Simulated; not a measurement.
# Structure search for TbGa2

Computed with DFT PBE, scalar-relativistic, plane waves, PAW, and for the lanthanide a 4f-in-core norm-conserving potential. All cells share a 690 eV cutoff and Γ-centred k meshes spaced at most about 0.3 Å⁻¹ (about 0.25 or finer for metals, 2π included). No spin polarisation.

Energies over the elements count from the elements' standard structures at the same level, with no fitted energy shifts.

Temperature and zero-point effects are left out. Only the structures computed here compete, so a lower one can exist.

Invented guesses and database cells were relaxed alike, and ends that match in structure were merged. ΔE counts from the first row. Coordination counts all near atoms (those within 1.25 times the shortest distance at each site; a plus sign parts nearer from farther groups). The ends were matched against large subsets of the Crystallography Open Database and the Materials Project, so a missing match doesn't prove that a structure is unreported.

| # | reached from | type and space group | atoms | Å³/atom | coordination | ΔE (meV/atom) | gap on mesh (eV) | in databases |
| --- | --- | --- | --- | --- | --- | --- | --- | --- |
| 1 | a cell as deposited in COD | AlB2, P6/mmm (No. 191) | 3 | 21.0 | Tb 12, Ga 3 | 0 | 0.00 | COD |
| 2 | random cell | R-3m (No. 166) | 3 | 24.1 | Tb 8, Ga 3+3 | 322 | 0.00 | no match |
| 3 | random cell | R-3m (No. 166) | 3 | 22.7 | Tb 8, Ga 1+7 | 341 | 0.00 | no match |

The lowest: Space group P6/mmm (No. 191), hexagonal, a = 4.221 Å, c = 4.093 Å. Tb is surrounded by 12 Ga at 3.18 Å and 8 Tb at 4.09–4.22 Å; Ga has 3 Ga at 2.44 Å and 6 Tb at 3.18 Å. Its energy over the elements is −0.66 eV/atom. It is a structure that the Crystallography Open Database (COD) lists.

```yaml
crystal:
  lattice:
    - [4.22087, 0.00000, 0.00000]
    - [-2.11043, 3.65538, 0.00000]
    - [0.00000, 0.00000, 4.09276]
  atoms:
    - { symbol: Tb, position: [0.00000, 0.00000, 0.00000] }
    - { symbol: Ga, position: [0.33333, 0.66667, 0.50000] }
    - { symbol: Ga, position: [0.66667, 0.33333, 0.50000] }
```

The second: Space group R-3m (No. 166), trigonal, a = 3.973 Å, c = 15.855 Å. Tb has 6 Ga at 3.06 Å, 2 Ga at 3.26 Å and 6 Tb at 3.97 Å; Ga is surrounded by 3 Ga at 2.60 Å, 3 Tb at 3.06 Å and 1 Tb at 3.26 Å. Counting all near atoms, the first has Tb 12, Ga 3 and the second has Tb 8, Ga 3+3. Cells relaxed within their symmetry can be saddle points.

```cif
data_structure
_symmetry_space_group_name_H-M 'R-3m:H'
_symmetry_Int_Tables_number 166
_cell_length_a 3.9731
_cell_length_b 3.9731
_cell_length_c 15.8549
_cell_angle_alpha 90.000
_cell_angle_beta 90.000
_cell_angle_gamma 120.000
_cell_volume 216.75
loop_
_atom_site_label
_atom_site_type_symbol
_atom_site_symmetry_multiplicity
_atom_site_Wyckoff_symbol
_atom_site_fract_x
_atom_site_fract_y
_atom_site_fract_z
_atom_site_occupancy
Tb1 Tb 3 a 0.00000 0.00000 0.00000 1
Ga1 Ga 6 c 0.66667 0.33333 0.12784 1
```

Some structure types and database cells were kept out of the candidates from the start, so a known form may be missing.

The lanthanide is trivalent by construction, without f bands, f moments or other valences. The reference runs of the other elements, and any phases without the lanthanide, used 420 eV, which shifts energies against them by under 10 meV/atom. The lanthanide's reference is the lowest of its hcp, dhcp and fcc cells.
